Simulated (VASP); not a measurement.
Runs of VASP 6.6.1 on Li3ClO. All rows change the cell; the cell of one of them follows. Symmetry: P4/mmm, No. 123, tetragonal system. Conventional cell: a = 3.908 Å, b = 3.908 Å, c = 3.967 Å, α = 90.00°, β = 90.00°, γ = 90.00°. Li (site symmetry 4/mmm) is surrounded by 2 O at 1.98 Å. Li (site symmetry mmm) is surrounded by 2 O at 1.95 Å. Cl (site symmetry 4/mmm) has 12 Li at 2.76 to 2.78 Å as nearest neighbours. Around O (site symmetry 4/mmm) lie 6 Li at 1.95 to 1.98 Å. The cell comes from a database or a generator and needn't be the stable form of this composition.

```tsv
cell	gap on the mesh (eV)
strain +0.0150 x Voigt [1, 0, 0, 0, 0, 0], atoms carried along	(a)
strain +0.0100 x Voigt [1, 0, 0, 0, 0, 0], atoms carried along	4.68
strain -0.0200 x Voigt [1, 0, 0, 0, 0, 0], atoms carried along	4.81
strain -0.0100 x Voigt [1, 0, 0, 0, 0, 0], atoms carried along	4.80
```

Alike in all rows: task single point; level PBE; potentials or basis VASP PAW PBE potentials, release 64 (Li_sv, Cl, O); no spin polarisation; k mesh 6 × 6 × 6; cutoff (eV) 520; smearing gaussian 0.05 eV.

**Question.** Estimate the missing entries.

**Answer.** (a) 4.65.

A k mesh can miss the band edges.

Cost: 4 timed runs behind this (PBE single point; inputs of 5 atoms) needed 23 to 49 s of wall time each, on one MPI rank of AMD EPYC 9R45 (Zen 5). Launch command: `mpirun -np 1 vasp_std > vasp.out`. The hosts were shared with other jobs.
